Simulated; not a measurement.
The system is ZrO2.

```xyz
6
Lattice="-2.0076 2.0076 5.3459 2.0076 -2.0076 5.3459 2.0076 2.0076 -5.3459" Properties=species:S:1:pos:R:3 pbc="T T T"
Zr    0.0000    2.0076    2.6729
Zr    0.0000    0.0000    0.0000
O     0.0000    2.0076    0.5174
O     0.0000    2.0076    4.8285
O     0.0000    0.0000    2.1555
O     0.0000    0.0000    8.5362
```

Measurements of this composition are mostly on another form, of space group No. 14.

- Program: an electronic-structure code
- Task: single point
- Functional: PBE
- Potentials or basis: built-in PAW
- Cutoff: 420 eV (not typed: the program's choice for these potentials)
- k mesh: 9 × 9 × 9
- Occupations: fermi-dirac, width 0.05 eV
- Spin: no spin polarisation

On this cell: pressure 2.6 GPa; largest force 0.017 eV/Å; band gap on the k mesh 3.94 eV, indirect (least direct gap 4.16 eV).

The same run follows on a disturbed copy (atoms moved at random, drawn with an rms of 0.05 Å):

```xyz
6
Lattice="-2.0076 2.0076 5.3459 2.0076 -2.0076 5.3459 2.0076 2.0076 -5.3459" Properties=species:S:1:pos:R:3 pbc="T T T"
Zr   -0.0369    1.9827    2.6839
Zr   -0.0531   -0.0072    0.0152
O     0.0450    2.0362    0.5300
O     0.0175    2.0210    4.8081
O     0.0263    0.0190    2.1475
O     0.0229   -0.0485    8.4978
```

Question: What changes?

Answer: The energy moves by +14.1 meV/atom; pressure 3.2 GPa; largest force 0.847 eV/Å; band gap on the k mesh 4.00 eV, indirect (least direct gap 4.21 eV).

Forces on the atoms (eV/Å):
```
Zr   0.649  0.400 -0.330
Zr   0.775  0.253 -0.228
O   -0.188 -0.391 -0.254
O   -0.484  0.055  0.293
O   -0.162 -0.430  0.033
O   -0.591  0.112  0.487
```

Stress tensor (GPa, compression positive):
```
 3.84 -0.07  0.29
-0.07  2.79  0.53
 0.29  0.53  3.02
```

Caveats: odd divisions of the mesh miss points on the zone boundary, where band edges often lie, so the gap on the mesh can be too wide.

A k mesh can miss the band edges.

Cost: of two timed runs behind this (PBE single point; inputs of 6 atoms), the shorter took 6.3 s of wall time and the longer 38 s, on 2 threads of Intel Xeon at 2.7 GHz. Launch command: `dft run input.yaml --threads 2 --pin off --max-ram 5120MiB --backend cpu --events-out ev --progress --plain --runs-dir out`. The hosts were shared, and the program was a development build.
